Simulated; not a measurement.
**One relaxed cell of BaO$_{2}$ at several levels**

A database entry relaxed whole under PBEsol at zero pressure (I4/mmm, No. 139):

```
Ba O
1.0
    -1.88696    1.88696    3.37649
     1.88696   -1.88696    3.37649
     1.88696    1.88696   -3.37649
Ba O
1 2
Direct
  0.00000 0.00000 0.00000
  0.39130 0.39130 0.00000
  0.60870 0.60870 0.00000
```

Its volume is 16.03 Å³ an atom, -1.8 % against the entry's 16.33, a cell as deposited in COD (1993).

Single points on this cell with plane-wave PAW DFT (hybrids 420 eV; fermi-dirac occupations of width 0.020 eV; no moments): HSE06 on a 6×6×6 Γ-centred mesh; PBE0 on a 6×6×6 Γ-centred mesh. A PBEsol run on the same cell placed the band edges, to judge whether these meshes hold them.

**Question.** How do gap, pressure and charges move from level to level?

**Answer.** The runs give:

```csv
level,"gap (eV), or kind",pressure (GPa),Bader charge of Ba (e),Bader charge of O (e)
HSE06,3.77,2.0,+1.63,-0.81
PBE0,4.53,1.9,+1.63,-0.81
```

PBE0 keeps its exact exchange at long range, where HSE06 screens it, and its gap is wider by 0.75 eV on their common mesh.

Caveats: the relaxation kept the start's symmetry; HSE06 is read on its mesh and at the zone's corners, PBE0 on its mesh alone; hybrid pressures are good to a few tenths of a GPa; pressure is positive in compression.

Run times: 5 timed runs behind this (inputs of 3 atoms) needed 6.8 to 44 s of wall time each (median 12 s), on 2 threads of AMD EPYC 9R45 (Zen 5). Launch command: `dft run input.yaml --threads 2 --pin off --max-ram 5632MiB --backend cpu --events-out ev --progress --plain --runs-dir out`. The hosts were shared, and the program was a development build.
